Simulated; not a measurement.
# CdH2O2: the cell at several levels of theory

How does the equilibrium cell of CdH2O2 in the database structure depend on the functional? It is relaxed with PBE-D3(BJ), r2SCAN+rVV10 and PBE-D4.

The runs shown are made with an electronic-structure code. PAW datasets, plane waves, zero pressure. The values are computed, spin-unpolarised, and not measurements.

### 1 The cell

It is trigonal, P-3m1 (No. 164); conventional cell a = 3.516 Å, c = 4.643 Å, 9.94 Å³ an atom. Around Cd lie 6 O at 2.32 Å; around H lie 1 O at 0.97 Å; around O lie 1 H at 0.97 Å.

The structure in full:

```cif
data_structure
_symmetry_space_group_name_H-M 'P-3m1'
_symmetry_Int_Tables_number 164
_cell_length_a 3.5155
_cell_length_b 3.5155
_cell_length_c 4.6430
_cell_angle_alpha 90.000
_cell_angle_beta 90.000
_cell_angle_gamma 120.000
_cell_volume 49.69
loop_
_atom_site_label
_atom_site_type_symbol
_atom_site_symmetry_multiplicity
_atom_site_Wyckoff_symbol
_atom_site_fract_x
_atom_site_fract_y
_atom_site_fract_z
_atom_site_occupancy
Cd1 Cd 1 a 0.00000 0.00000 0.00000 1
H1 H 2 d 0.66667 0.33333 0.55096 1
O1 O 2 d 0.66667 0.33333 0.75937 1
```

### 2 Relaxation with PBE-D3(BJ)

Input file input.yaml:

```yaml
crystal:
  lattice:
    - [3.5155259648, 0.0, 0.0]
    - [-1.7577629824, 3.0445347931, 0.0]
    - [0.0, 0.0, 4.64297929]
  atoms:
    - { symbol: Cd, position: [0.0, 0.0, 0.0] }
    - { symbol: H, position: [0.66666667, 0.33333333, 0.55096072] }
    - { symbol: H, position: [0.33333333, 0.66666667, 0.44903928] }
    - { symbol: O, position: [0.66666667, 0.33333333, 0.759372] }
    - { symbol: O, position: [0.33333333, 0.66666667, 0.240628] }
kpoints:
  mp_grid: { grid: [12, 12, 6] }
hamiltonian:
  xc: pbe
  dispersion: d3bj
scf:
  occupations: { method: fermi_dirac, width: 0.02 }
relax:
  f_tol: 0.005
  cell: {}
```

Run with:

```bash
$ dft run input.yaml --threads 4 --pin off --max-ram 5529MiB --backend cpu --events-out ev --progress --plain --runs-dir out
```

Further steps of the session: r2SCAN+rVV10: cell and atoms; PBE-D4: cell and atoms.

What does the calculation give? Wanted: for each run, a; c; volume; space group; SCF geometries.

As calculated:

```
       level  a (Å)  c (Å)  volume (Å³/atom)  space group  SCF geometries
  PBE-D3(BJ)  3.546  4.599            10.015        P-3m1               8
r2SCAN+rVV10  3.502  4.569             9.706        P-3m1               6
      PBE-D4  3.546  4.599            10.015        P-3m1               2
```

The first relaxation changed the volume by +0.8 % from the start. The volume spreads over 3.2 % between the levels.

Wall time of the runs with 5 atoms in the input: PBE-D4 relaxation, 5.3 s; PBE-D3(BJ) relaxation, 17 s; r2SCAN+rVV10 relaxation, 35 s. They ran on 4 threads of Arm Neoverse N1. This isn't a like-for-like benchmark. The hosts were shared with other jobs. The program was a development build.
